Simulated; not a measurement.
## Ge: the effect of functional

Ge:

```
Ge
1.0
     5.93000    0.00000    0.00000
     0.00000    5.93000    0.00000
     0.00000    0.00000    6.98000
Ge
12
Direct
  0.37500 0.16670 0.75000
  0.33330 0.87500 0.50000
  0.62500 0.83330 0.25000
  0.66670 0.12500 0.00000
  0.87500 0.33330 0.50000
  0.83330 0.62500 0.75000
  0.12500 0.66670 0.00000
  0.16670 0.37500 0.25000
  0.57500 0.42500 0.25000
  0.92500 0.92500 0.50000
  0.42500 0.57500 0.75000
  0.07500 0.07500 0.00000
```

This isn't the form of Ge at room conditions, which is diamond.

Alike in all runs:

- Program: an electronic-structure code
- Task: band structure
- Potentials or basis: all-electron LAPW, scalar-relativistic
- Basis error allowed: 0.002 eV/atom
- k mesh: 5 × 5 × 4
- Occupations: fermi-dirac, width 0.05 eV
- Spin: no spin polarisation

```tsv
functional	cutoff	gap on the mesh (eV)	pressure (GPa)	largest force (eV/Å)
LDA	296 eV (chosen from the basis error)	0.61	-1.4	0.82
PBEsol	295 eV (chosen from the basis error)	?	?	?
r2SCAN	295 eV (chosen from the basis error)	0.99	1.3	0.91
```

What does the run with functional PBEsol give?

gap on the mesh 0.67 eV; pressure 0.6 GPa; largest force 0.85 eV/Å.

Caveats: the mesh misses the band edges, which the band path finds closer together.

Wall-clock times with 12 atoms in the input: LDA band structure, 64 s; PBEsol band structure, 64 s; r2SCAN band structure, 68 s. They ran on 8 threads of AMD EPYC 9R14 (Zen 4). This isn't a like-for-like benchmark. The hosts were shared, so the times are rough. The program was a development build.
